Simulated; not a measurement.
## Ti vacancy in BaTiO3, calculated

All numbers are calculated (PBEsol, collinear spin, no spin-orbit coupling; PAW set soft_2, 420 eV, k-mesh 2×2×2 shifted by half a step), not measured.

The relaxed host crystal (Kohn–Sham gap 2.14 eV):

```cif
data_structure
_symmetry_space_group_name_H-M 'P 1'
_symmetry_Int_Tables_number 1
_cell_length_a 3.9499
_cell_length_b 4.0073
_cell_length_c 4.0073
_cell_angle_alpha 89.794
_cell_angle_beta 90.000
_cell_angle_gamma 90.000
_cell_volume 63.43
loop_
_atom_site_label
_atom_site_type_symbol
_atom_site_fract_x
_atom_site_fract_y
_atom_site_fract_z
_atom_site_occupancy
Ba1 Ba 0.00000 0.00363 0.00363 1
Ti1 Ti 0.50000 0.51648 0.51648 1
O1 O 0.50000 0.98148 0.49032 1
O2 O 0.50000 0.49032 0.98148 1
O3 O 0.00000 0.48799 0.48799 1
```

Supercell of 30 atoms, rows of the matrix [[1,-1,-1],[-1,-1,-1],[0,1,-2]] times the cell vectors; Ti vacancy at (0.500, 0.516, 0.516) in fractions of the cell above. Atoms are relaxed at the host's cell, from a start shaken by 0.03 Å near the defect. The cell loses 1 of its 6 Ti, so this is a heavily defective crystal.

Distances from the empty Ti site (Å), by shell of the perfect crystal:

```
shell  perfect crystal    relaxed, charge 0
  2 O             1.87  2.12 (2.11 to 2.14)
  2 O             1.98                 2.11
  2 O             2.15  2.31 (2.30 to 2.32)
```

```
charge  moment of the cell (μB)  gap of the cell on the mesh (eV)                                carriers
     0                     4.00                              0.00  in a band of the host or near its edge
```

On this mesh the host's own supercell has a gap of 2.32 eV.

At charge 0 a carrier lies in a band of the host or at its edge (levels aligned by the semicore states), so it isn't shown to be bound to the defect (semilocal functionals spread carriers too far and can miss a bound one), and no level is taken from that state. At charge 0 the unpaired electrons sit on atoms with moments (μB): 3 O of 0.26 to 0.38.

No formation energy is given, since the neutral cell holds a carrier in a band.

Relaxed cell at charge 0:

```
BaTiO3 V_Ti charge 0
1.0
     3.9499    0.0000   -5.6773
    -3.9499    0.0000   -5.6773
     0.0000    8.4854   -2.8387
Ba Ti O
6 5 18
Direct
  0.3360 0.3360 0.6668
  0.1567 0.1767 0.3462
  0.9949 0.0157 0.9874
  0.8360 0.8361 0.6668
  0.6767 0.6567 0.3461
  0.5155 0.4951 0.9874
  0.6696 0.1700 0.3343
  0.5002 0.0008 0.0060
  0.3358 0.8359 0.6666
  0.1710 0.6715 0.3273
  0.0018 0.5023 0.9996
  0.6487 0.1489 0.8481
  0.5016 0.0018 0.4961
  0.3363 0.8360 0.1668
  0.1705 0.6706 0.8374
  0.0230 0.5232 0.4848
  0.8362 0.3364 0.1666
  0.7411 0.2414 0.4864
  0.5808 0.0806 0.1666
  0.4162 0.9166 0.8355
  0.2557 0.7558 0.4983
  0.0918 0.5917 0.1666
  0.9313 0.4312 0.8468
  0.5697 0.6026 0.6669
  0.4235 0.4211 0.3248
  0.2490 0.2511 0.0088
  0.1024 0.0697 0.6669
  0.9213 0.9236 0.3247
  0.7513 0.7490 0.0085
```

Caveats: semilocal functionals make gaps too small, which shifts levels too; small supercell, so energies and levels can be off by tenths of an eV; one random start near the defect, so other minima are possible.

Cost: 5 of the runs behind this needed 2.9 s to 1.9 min of wall time each (median 13 s), on 8 threads of Arm Neoverse V2. For example: PBEsol single point (30 atoms), 2.9 s; PBEsol cell relaxation (5 atoms), 13 s; PBEsol phonon run, 27 s; PBEsol relaxation (29 atoms), 1.9 min. Launch command: `dft run input.yaml --threads 8 --pin off --max-ram 16384MiB --backend cpu --events-out ev --progress --plain --runs-dir out`. The times give a sense of scale, and aren't a controlled comparison. The machines were shared with other jobs. The program was a development build.
